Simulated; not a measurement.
## HgBr (I4/mmm), two-dimensional strain map

The calculation used DFT PBEsol, scalar-relativistic, plane waves, PAW. Settings: plane waves to 420 eV, k-mesh 8×8×8 (Γ-centred), Gaussian smearing 0.05 eV. Spin–orbit coupling is left out, which can shift energies with elements as heavy as these. No spin polarisation. Energies are free energies at this smearing, counted from the undisturbed cell; pressure is positive in compression.

Reference structure (as given, not relaxed at this level; it stands at 0.2 GPa, and it needn't be the usual structure):

```
Hg Br
1.0
    -2.33000    2.33000    5.56000
     2.33000   -2.33000    5.56000
     2.33000    2.33000   -5.56000
Hg Br
2 2
Cartesian
  0.0000 0.0000 1.2010
  0.0000 0.0000 9.9190
  0.0000 0.0000 3.9810
  0.0000 0.0000 7.1390
```

The cell is strained by p along both x and y and by q along z, fractional coordinates fixed. Points are written (p, q).

Energy above the undisturbed cell in meV/atom (a dash: not computed):

```csv
p \ q,-0.050,-0.025,0.000,0.025,0.050
-0.050,108.8,35.0,-5.0,-20.4,-18.4
-0.025,92.8,25.6,?,?,-8.7
0.000,89.4,27.8,0.0,-3.5,10.2
0.025,94.8,38.0,?,16.4,34.8
0.050,106.0,?,34.6,40.2,62.8
```

Question: Fill in the withheld energies.

Answer: (-0.025, 0.000): -7.9; (-0.025, 0.025): -16.9; (0.025, 0.000): 15.1; (0.050, -0.025): 53.4.

Cost: 24 of the runs behind this (PBEsol single point; inputs of 4 atoms) took 9.9 to 18 s of wall time each (median 12 s), on one thread of Arm Neoverse V1. Launch command: `dft run input.yaml --threads 1 --pin off --max-ram 2560MiB --backend cpu --events-out ev --progress --plain --runs-dir out`. The hosts were shared, and the program was a development build.
